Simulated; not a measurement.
# P2W (C2/m): notebook

Runs on P2W. Level: LDA. Tasks: single point, equation of state.

All numbers are computed with an electronic-structure code; they aren't measurements. Logs are shortened: lines on timing, memory, paths and dates and some standing lists are left out, and cuts for length are marked.

**1. The crystal as given**

It takes space group C2/m (No. 12, monoclinic). Conventional cell: a = 8.500 Å, b = 3.168 Å, c = 7.466 Å, α = 90.00°, β = 119.37°, γ = 90.00°. Around W (site symmetry m) lie 8 P at 2.46 to 2.64 Å. P (site symmetry m) has 5 W at 2.49 to 2.64 Å and 3 P at 2.76 to 2.78 Å as nearest neighbours. Around P (site symmetry m) lie 1 P at 2.19 Å and 3 W at 2.46 to 2.48 Å.

**2. Single point, LDA, 13.72 Å³/atom (volume scaled by 0.94)**

The input, input.yaml:

```yaml
crystal:
  lattice:
    - [4.163240962, -1.5516643962, 0.0]
    - [4.163240962, 1.5516643962, 0.0]
    - [-3.5865982969, 0.0, 6.3737673084]
  atoms:
    - { symbol: W, position: [0.1582, 0.1582, 0.7065] }
    - { symbol: W, position: [0.8418, 0.8418, 0.2935] }
    - { symbol: P, position: [0.4012, 0.4012, 0.6032] }
    - { symbol: P, position: [0.5988, 0.5988, 0.3968] }
    - { symbol: P, position: [0.862, 0.862, 0.9759] }
    - { symbol: P, position: [0.138, 0.138, 0.0241] }
hamiltonian:
  xc: lda
  pseudopotentials: { kind: paw }
kpoints:
  mp_grid: { grid: [9, 9, 4] }
scf:
  occupations: { method: fermi_dirac, width: 0.05 }
output:
  forces: true
  stress: true
  eigenvalues: true
```

Potentials or basis: built-in PAW.

Launch:

```
> dft run input.yaml --threads 2 --pin off --max-ram 5632MiB --backend cpu --events-out ev --progress --plain --runs-dir out
```

What it wrote:

```text
Warning: RAYON_NUM_THREADS=2 ignored (pool sized by the plan → 2); use --threads N
Engine: dft, aarch64-unknown-linux-gnu
Pseudopotentials: kind: paw
Pseudopotential: W, paw, valence charge 14, recommended cutoff 420 eV (normal), W.paw
Pseudopotential: P, paw, valence charge 5, recommended cutoff 420 eV (normal), P.paw
Functional definition: SPW92
  exchange = slater_x
  correlation = pw_c
Crystal: 6 atoms, lattice volume = 82.348 Å³
Basis set: ecut = 420 eV, 1607 PW (Γ)
Bands: 30, of which v1, the nominal top of the filled ones, is band 24 counted from 1 (23 counted from 0)
Symmetry: 4 space group operations
Space group: C2/m (ITA 12), of the structure as read, at distance tolerance 4.4e-5 Å
k-points: 95 of 324
Non-local potential: W, projectors of the file, l = 0: 3, l = 1: 2, l = 2: 2, l = 3: 1
Non-local potential: P, projectors of the file, l = 0: 2, l = 1: 2, l = 2: 2
PAW form: soft (Blöchl's): semilocal exchange-correlation on the pseudo side does not see the compensation charge
PAW frozen core: W, regenerated for the run's functional, and the local potential with it (the file was generated under x = pbe(κ = 0.804, μ = 0.2195149727645171), c = pbe(β = 0.06672455060314922))
PAW frozen core: P, regenerated for the run's functional, and the local potential with it (the file was generated under x = pbe(κ = 0.804, μ = 0.2195149727645171), c = pbe(β = 0.06672455060314922))
PAW one-centre angular grid: W, 590 points (default); XC on 64 Gauss nodes
PAW one-centre angular grid: P, 110 points (default); XC on 64 Gauss nodes
Initial density: superposition of atomic densities (neutral atoms: chi_scale 0, normalization atom), corrected by the library's trained network
Initial wavefunctions: pseudopotential atomic-orbital guess
Functional: x = slater, c = lda
SCF iter   1: F=—  HF=-23166.487315 eV  |F-HF|=—  |Δ(HF+E_count)|=         —  Δρ=1.14e-2  dr2=1.35e-1  ethr=1.77e-3  ⟨swp⟩=6.4  Hψ=14184  notcnv=0  defer=3
preconditioner: auto → Kerker (q_TF=auto, 2.494 Å⁻¹)  [metal: Δε(μ)=0.008 eV  Ē_g=8.336 eV  σ=0.050 eV  W_gap=0.04  n_scr=20 (ndim 8)  ℏωp=23.1 eV  f_vac=0.000  D(μ)=1.53/eV (n_scr^D=6)]
SCF iter   2: F=—  HF=-23166.461186 eV  |F-HF|=—  |Δ(HF+E_count)|=   2.61e-2  Δρ=4.90e-3  dr2=1.32e-2  ethr=2.81e-4  ⟨swp⟩=2.1  Hψ=4258  notcnv=0  defer=52
SCF iter   3: F=—  HF=-23166.458683 eV  |F-HF|=—  |Δ(HF+E_count)|=   2.50e-3  Δρ=1.69e-3  dr2=1.33e-3  ethr=2.75e-5  ⟨swp⟩=2.3  Hψ=3708  notcnv=0  defer=52
SCF iter   4: F=—  HF=-23166.458474 eV  |F-HF|=—  |Δ(HF+E_count)|=   2.10e-4  Δρ=1.54e-4  dr2=1.87e-5  ethr=2.78e-6  ⟨swp⟩=2.2  Hψ=4058  notcnv=0  defer=52
SCF iter   5: F=—  HF=-23166.458471 eV  |F-HF|=—  |Δ(HF+E_count)|=   2.74e-6  Δρ=3.13e-5  dr2=9.05e-7  ethr=3.90e-8  ⟨swp⟩=2.6  Hψ=4686  notcnv=0  defer=52
SCF iter   6: F=-23166.458471 eV  HF=-23166.458471 eV  |F-HF|=4.22e-8  |Δ(HF+E_count)|=   1.17e-7  Δρ=5.31e-6  dr2=5.74e-8  ethr=2.08e-10  ⟨swp⟩=8.6  Hψ=13343  notcnv=0
SCF 1 converged in 6 iterations: F = -23166.458471 eV  dr2 = 5.74e-8
SCF converged after 6 iterations
Free energy (F): -23166.458471 eV
Harris-Foulkes:  -23166.458471 eV  (|F-HF|=4.22e-8)
Internal energy: -23166.444713 eV  (E = F + TS)
E sigma→0 (E₀):  -23166.451592 eV
Entropy (-TS):   -0.013758 eV (-2.293 meV/atom)
Fermi energy:    16.685560 eV
--- Per-component energies (eV) ---
  E_band       = -151.740066
  E_kinetic    = 1213.195960
  E_local      = -2071.028613  (includes V_loc(G=0)·N_el)
  E_nonlocal   = 152.763734
  E_hartree    = 793.271547
  E_xc         = -787.266263
  E_vxc        = -737.532659  (∫ρ·V_xc dr)
  E_paw        = -18781.055812  (= ΣΔE_a)
  E_vpaw       = -295.683688  (= ΣTr[D̂ρ^β])
  E_aug_tail   = -0.000115  (compensation charges beyond the density's cutoff)
  E_ewald      = -3687.360863
  E_core_change = 1.035712  (= ΣΔE_core)
  E_smearing   = -0.013758  (= −TS)
  E_closure    = -0.000000  (closes the sum)
  Σ components = -23166.458471   (vs F -23166.458471, Δ=0.00e0)
--- Forces (eV/Å), atoms counted from 1 ---
  atom   1  W      0.18720514     0.00000000    -0.15303231
  atom   2  W     -0.18720514     0.00000000     0.15303231
  atom   3  P     -0.34101786     0.00000000    -0.10714245
  atom   4  P      0.34101786     0.00000000     0.10714245
  atom   5  P      0.03384711     0.00000000     0.03068204
  atom   6  P     -0.03384711     0.00000000    -0.03068204
  max |Σ_I F_I| component: 0.00e0 eV/Å
--- Stress (GPa, compression-positive) ---
        9.048639       0.000000       0.364984
        0.000000       7.152879       0.000000
        0.364984       0.000000       9.794585
  P = ⅓ Tr σ = 8.6654 GPa (86.654 kbar)
--- Band table (eV; the first three rows and the last of 95) ---
  k-point 0: bands = ["-57.3226", "-57.3050", "-21.9292", "-21.6483", "-21.6150", "-21.6109", "-21.5854", "-21.5788", "0.7443", "3.3076", "5.4751", "8.0675", "8.5067", "9.7931", "9.9091", "12.7073", "12.9030", "12.9459", "13.1899", "13.5109", "14.2499", "14.4266", "14.9607", "16.3008", "17.2066", "17.8396", "18.5435", "19.7980", "20.7011", "20.9399"]
  k-point 1: bands = ["-57.3225", "-57.3050", "-21.9213", "-21.6541", "-21.6139", "-21.6118", "-21.5892", "-21.5779", "0.9767", "2.6960", "5.9004", "7.9922", "8.7014", "9.9383", "10.2538", "11.8803", "12.6551", "12.9872", "13.0490", "13.6600", "14.3612", "14.3762", "14.8328", "16.4391", "17.4882", "17.7509", "18.8114", "19.9772", "20.2417", "20.9050"]
  k-point 2: bands = ["-57.3225", "-57.3051", "-21.9129", "-21.6609", "-21.6127", "-21.6119", "-21.5933", "-21.5770", "1.4512", "1.9506", "6.1757", "7.9251", "9.2229", "10.0104", "10.4155", "11.2363", "12.6369", "12.9145", "13.0207", "13.5061", "13.6263", "15.1269", "15.1617", "15.5916", "18.2941", "18.6063", "18.8924", "19.0935", "19.4471", "20.4187"]
  k-point 94: bands = ["-57.3210", "-57.3035", "-21.9224", "-21.6627", "-21.6510", "-21.6152", "-21.6126", "-21.5846", "2.9435", "3.2145", "4.4136", "5.1718", "8.8887", "9.3395", "12.2681", "12.4235", "12.9626", "13.1939", "13.2330", "14.1961", "14.2647", "14.8390", "15.4783", "15.6166", "17.4810", "17.7122", "18.8020", "19.0570", "19.5477", "19.9833"]
```

Wall time 7 s (2 threads of Arm Neoverse V1, shared host); peak memory 0.45 GiB.

Results:

```yaml
Free_energy: -23166.4585 eV
Pressure: 8.7 GPa
Largest_force: 0.357 eV/Å
Band_gap_on_the_k_mesh: none (metal or under the smearing width)
```

Caveat: the PAW data sets come from PBE, with cores solved anew for the run's functional, which leaves a small shift of forces and pressure.

**3. Single point, LDA, 14.02 Å³/atom (volume scaled by 0.96)**

Edit input.yaml of step 2 so:

```diff
@@ -2,5 +2,5 @@
   lattice:
-    - [4.163240962, -1.5516643962, 0.0]
-    - [4.163240962, 1.5516643962, 0.0]
-    - [-3.5865982969, 0.0, 6.3737673084]
+    - [4.1925605264, -1.5625919703, 0.0]
+    - [4.1925605264, 1.5625919703, 0.0]
+    - [-3.6118568636, 0.0, 6.4186544726]
   atoms:
@@ -23 +23,5 @@
   eigenvalues: true
+  write_density: true
+  write_potential: true
+  elf: true
+  volumetric_format: npy
```

Potentials or basis: built-in PAW.

Launch:

```
> dft run input.yaml --threads 2 --pin off --max-ram 5632MiB --backend cpu --events-out ev --progress --plain --runs-dir out
```

It took 10 s on 2 threads of Arm Neoverse V1, shared host; peak memory 0.46 GiB.

It converged, with:

```
Free energy            : -23166.5239 eV
Pressure               : 3.4 GPa
Largest force          : 0.244 eV/Å
Band gap on the k mesh : none (metal or under the smearing width)
```

Caveat: the PAW data sets come from PBE, with cores solved anew for the run's functional, which leaves a small shift of forces and pressure.

**4. Single point, LDA, 14.31 Å³/atom (volume scaled by 0.98)**

Edit input.yaml of step 3 so:

```diff
@@ -2,5 +2,5 @@
   lattice:
-    - [4.1925605264, -1.5625919703, 0.0]
-    - [4.1925605264, 1.5625919703, 0.0]
-    - [-3.6118568636, 0.0, 6.4186544726]
+    - [4.2214756506, -1.5733688072, 0.0]
+    - [4.2214756506, 1.5733688072, 0.0]
+    - [-3.6367670084, 0.0, 6.4629224541]
   atoms:
```

Launch:

```
> dft run input.yaml --threads 2 --pin off --max-ram 5632MiB --backend cpu --events-out ev --progress --plain --runs-dir out
```

Wall time 10 s (2 threads of Arm Neoverse V1, shared host); peak memory 0.47 GiB.

Results (log left out):

| Item | Value |
| --- | --- |
| Free energy | -23166.5347 eV |
| Pressure | -1.3 GPa |
| Largest force | 0.174 eV/Å |
| Band gap on the k mesh | none (metal or under the smearing width) |

Caveat: the PAW data sets come from PBE, with cores solved anew for the run's functional, which leaves a small shift of forces and pressure.

**5. Single point, LDA, 14.60 Å³/atom**

Edit input.yaml of step 4 so:

```diff
@@ -2,5 +2,5 @@
   lattice:
-    - [4.2214756506, -1.5733688072, 0.0]
-    - [4.2214756506, 1.5733688072, 0.0]
-    - [-3.6367670084, 0.0, 6.4629224541]
+    - [4.25, -1.584, 0.0]
+    - [4.25, 1.584, 0.0]
+    - [-3.6613405039, 0.0, 6.5065921737]
   atoms:
@@ -23,5 +23 @@
   eigenvalues: true
-  write_density: true
-  write_potential: true
-  elf: true
-  volumetric_format: npy
```

Launch:

```
> dft run input.yaml --threads 2 --pin off --max-ram 5632MiB --backend cpu --events-out ev --progress --plain --runs-dir out
```

Wall time 8.4 s (2 threads of Arm Neoverse V1, shared host); peak memory 0.46 GiB.

Results (log left out):

```
Free energy            : -23166.4967 eV
Pressure               : -5.6 GPa
Largest force          : 0.179 eV/Å
Band gap on the k mesh : none (metal or under the smearing width)
```

Caveat: the PAW data sets come from PBE, with cores solved anew for the run's functional, which leaves a small shift of forces and pressure.

**6. Single point, LDA, 14.89 Å³/atom (volume scaled by 1.02)**

Edit input.yaml of step 5 so:

```diff
@@ -2,5 +2,5 @@
   lattice:
-    - [4.25, -1.584, 0.0]
-    - [4.25, 1.584, 0.0]
-    - [-3.6613405039, 0.0, 6.5065921737]
+    - [4.2781465156, -1.5944903719, 0.0]
+    - [4.2781465156, 1.5944903719, 0.0]
+    - [-3.6855884987, 0.0, 6.5496834439]
   atoms:
```

Potentials or basis: built-in PAW.

Launch:

```
> dft run input.yaml --threads 2 --pin off --max-ram 5632MiB --backend cpu --events-out ev --progress --plain --runs-dir out
```

Run time: 8.5 s. Hardware: 2 threads of Arm Neoverse V1, shared host; peak memory 0.47 GiB.

Results (log left out):

```
Free energy            : -23166.4149 eV
Pressure               : -9.3 GPa
Largest force          : 0.243 eV/Å
Band gap on the k mesh : none (metal or under the smearing width)
```

Caveat: the PAW data sets come from PBE, with cores solved anew for the run's functional, which leaves a small shift of forces and pressure.

**7. Single point, LDA, 15.18 Å³/atom (volume scaled by 1.04)**

Edit input.yaml of step 6 so:

```diff
@@ -2,5 +2,5 @@
   lattice:
-    - [4.2781465156, -1.5944903719, 0.0]
-    - [4.2781465156, 1.5944903719, 0.0]
-    - [-3.6855884987, 0.0, 6.5496834439]
+    - [4.3059274662, -1.6048444957, 0.0]
+    - [4.3059274662, 1.6048444957, 0.0]
+    - [-3.7095215621, 0.0, 6.5922150476]
   atoms:
```

Launch:

```
> dft run input.yaml --threads 2 --pin off --max-ram 5632MiB --backend cpu --events-out ev --progress --plain --runs-dir out
```

Run time: 8.5 s. Hardware: 2 threads of Arm Neoverse V1, shared host; peak memory 0.47 GiB.

It converged, with:

```yaml
Free_energy: -23166.2941 eV
Pressure: -12.7 GPa
Largest_force: 0.325 eV/Å
Band_gap_on_the_k_mesh: none (metal or under the smearing width)
```

Caveat: the PAW data sets come from PBE, with cores solved anew for the run's functional, which leaves a small shift of forces and pressure.

**8. Single point, LDA, 15.48 Å³/atom (volume scaled by 1.06)**

Edit input.yaml of step 7 so:

```diff
@@ -2,5 +2,5 @@
   lattice:
-    - [4.3059274662, -1.6048444957, 0.0]
-    - [4.3059274662, 1.6048444957, 0.0]
-    - [-3.7095215621, 0.0, 6.5922150476]
+    - [4.3333544953, -1.6150667107, 0.0]
+    - [4.3333544953, 1.6150667107, 0.0]
+    - [-3.733149725, 0.0, 6.6342048106]
   atoms:
@@ -23 +23,5 @@
   eigenvalues: true
+  write_density: true
+  write_potential: true
+  elf: true
+  volumetric_format: npy
```

Launch:

```
> dft run input.yaml --threads 2 --pin off --max-ram 5632MiB --backend cpu --events-out ev --progress --plain --runs-dir out
```

It took 11 s on 2 threads of Arm Neoverse V1, shared host; peak memory 0.48 GiB.

Results (log left out):

- Free energy: -23166.1382 eV
- Pressure: -15.7 GPa
- Largest force: 0.410 eV/Å
- Band gap on the k mesh: none (metal or under the smearing width)

Caveat: the PAW data sets come from PBE, with cores solved anew for the run's functional, which leaves a small shift of forces and pressure.

**9. Equation of state, LDA**

Potentials or basis: built-in PAW.

This step only gathers the single runs of the series.

Results:

| Property | Result |
| --- | --- |
| Equilibrium volume | 14.22 Å³/atom |
| Bulk modulus at fixed shape and positions | 225 GPa |
| Pressure derivative of the bulk modulus | 4.4 |

Energy against volume, from the lowest point:
```csv
volume (Å³/atom),energy (meV/atom)
13.725,12.71
14.017,1.81
14.309,0.00
14.601,6.34
14.893,19.96
15.185,40.11
15.477,66.08
```

Caveat: the cell was scaled at fixed shape and fractional positions, which overstates the stiffness of a crystal with free parameters, most of all of layers and chains.
